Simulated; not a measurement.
## How GaP relaxes around defects on P sites

Host: GaP (zinc blende type, F-43m), a cell from the COD. Each run holds one defect in a supercell and relaxes the ions at the host's lattice; DFT with the program (plane waves and PAW, scalar-relativistic, PBE). Charged cells have a uniform background.

| defect | cell charge | atoms in the cell | neighbours in the host (Å) | after relaxing (Å) | change (%) | gap on the mesh (eV) |
| --- | --- | --- | --- | --- | --- | --- |
| vacancy | +3 | 53 | 4 Ga at 2.36 | 2.84 | +20.4 | 0.3 |
| S for P | +1 | 54 | 4 Ga at 2.36 | 2.45 | +3.7 | 1.3 |
| As for P | 0 | 54 | 4 Ga at 2.36 | 2.42 | +2.5 | 1.6 |
| Se for P | 0 | 54 | 4 Ga at 2.36 | 2.51 | +6.3 | none |
| Sb for P | 0 | 54 | 4 Ga at 2.36 | ? | ? | ? |

Problem. Estimate the withheld values for Sb for P.

Solution. after relaxing (Å): 2.54; change (%): +7.4; gap on the mesh (eV): 1.5. The neighbours move outwards in every case. The widest shell is that of vacancy (+3) (+20.4 %), the tightest that of As for P (+2.5 %).

The perfect cells hold 54 atoms, so the defects feel their images. No gap above 0.1 eV remains in the cell of Se for P, so the state there may be spread over the cell or only partly filled; an odd count of electrons, band edges that PBE places too near or the small cell can cause that, and a real carrier may localise. The atoms started on their sites, so minima off the site may be missed. Runs in which the defect rebuilt its surroundings (a neighbour moved by more than 0.75 Å, or the shell split) are left out, so the table shows the tamer cases.

Timing: 5 timed runs behind this (inputs of 53 to 54 atoms) took 79 s to 3.6 min of wall time each (median 98 s), on 4 threads of various Arm Neoverse and Intel Xeon processors. Launch command of the longest: `dft run input.yaml --threads 4 --pin off --max-ram 10240MiB --backend cpu --events-out ev --progress --plain --runs-dir out`. The machines were shared with other jobs. The program was a development build.
